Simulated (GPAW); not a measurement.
AlRh:

```xyz
2
Lattice="2.9773 0.0000 0.0000 0.0000 2.9773 0.0000 0.0000 0.0000 2.9773" Properties=species:S:1:pos:R:3 pbc="T T T"
Rh    1.4887    1.4887    1.4887
Al    0.0000    0.0000    0.0000
```

The cell comes from a database or a generator and needn't be the stable form of this composition.

| Item | Value |
| --- | --- |
| Program | GPAW 26.7.0 |
| Task | relaxation of cell and atoms |
| Functional | PBEsol |
| Dispersion | D4 |
| Potentials or basis | PAW data sets generated in the run's folder for this functional |
| Cutoff | 600 eV |
| Basis | pw |
| k mesh | 9 × 9 × 9 |
| Occupations | fermi-dirac, width 0.05 eV |
| Spin | no spin polarisation |

At the start: pressure -3.3 GPa; volume 13.20 Å³/atom.

**Question.** How do energy, volume and symmetry change on relaxing?

**Answer.** Over 3 steps the energy falls by 2.1 meV/atom and the volume is 12.99 Å³/atom (-1.6 %); space group Pm-3m (No. 221, to 0.05 Å).

Step by step:
| step | energy change (eV) | largest force (eV/Å) | pressure (GPa) | volume (Å³) |
| --- | --- | --- | --- | --- |
| 1 | 0.0000 | 0.0000 | -3.30 | 26.39 |
| 2 | -0.0026 | 0.0000 | -2.09 | 26.24 |
| 3 | -0.0042 | 0.0000 | 0.04 | 25.98 |

Final structure:
```
CELL_PARAMETERS angstrom
2.96176 0.00000 0.00000
0.00000 2.96176 0.00000
0.00000 0.00000 2.96176
ATOMIC_POSITIONS crystal
Rh 0.50000 0.50000 0.50000
Al 0.00000 0.00000 0.00000
```

Caveat: the real-space grid changes only in steps as the cell moves; pairwise dispersion overbinds metals, which lowers pressure and volume.

Time and hardware: the PBEsol+D4 cell relaxation behind this (2 atoms in its input) took 47 s on one thread of Arm Neoverse V1. The host was shared, so the time is rough.
